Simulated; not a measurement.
## Structures of CuI: which is lowest?

Plane-wave DFT with scalar-relativistic PAW potentials, cutoff 500 eV, Γ-centred meshes chosen by cell and gap, Gaussian smearing with energies taken to zero width. Every cell was relaxed (cell and atoms) in a run of its own, within the symmetry of its start. Functional: r2SCAN.

Relaxed structures (starts from databases or built by putting these elements on another compound's sites):
A. Fm-3m, 2 atoms in the computed cell, a = 5.714 Å; sites (symmetry × multiplicity) Cu m-3m × 4, I m-3m × 4; start: built
B. F-43m, 2 atoms in the computed cell, a = 6.023 Å; sites (symmetry × multiplicity) Cu -43m × 4, I -43m × 4; start: database

Problem. Rank them by energy. Could pressure change the order?

Solution.
| structure | group | E − E(lowest) (meV/atom) | V (Å³/atom) | gap on mesh (eV) |
| --- | --- | --- | --- | --- |
| B | F-43m | 0.0 | 27.32 | 1.67 |
| A | Fm-3m | 227 | 23.32 | 0.00 |

B is lowest, 227 meV/atom under A. A is denser by 4.00 Å³/atom, so pressure favours it: ΔE/ΔV, with ΔE in eV and 1 eV/Å³ = 160.2 GPa, gives about 9 GPa for equal enthalpy if both cells were rigid, a rough figure since the two compress differently. Other structures may lie lower than all of these, and vibrations aren't counted.

Spin-orbit coupling is left out, which matters for the bands of heavy elements.

Time and hardware: of two timed runs behind this (r2SCAN cell relaxation; inputs of 2 atoms), the shorter took 11 s of wall time and the longer 33 s, on one thread of Arm Neoverse V1 (where recorded). Launch command of the longer: `dft run input.yaml --threads 1 --pin off --max-ram 2560MiB --backend cpu --events-out ev --progress --plain --runs-dir out`. Some hosts were shared with other jobs. The program was a development build.
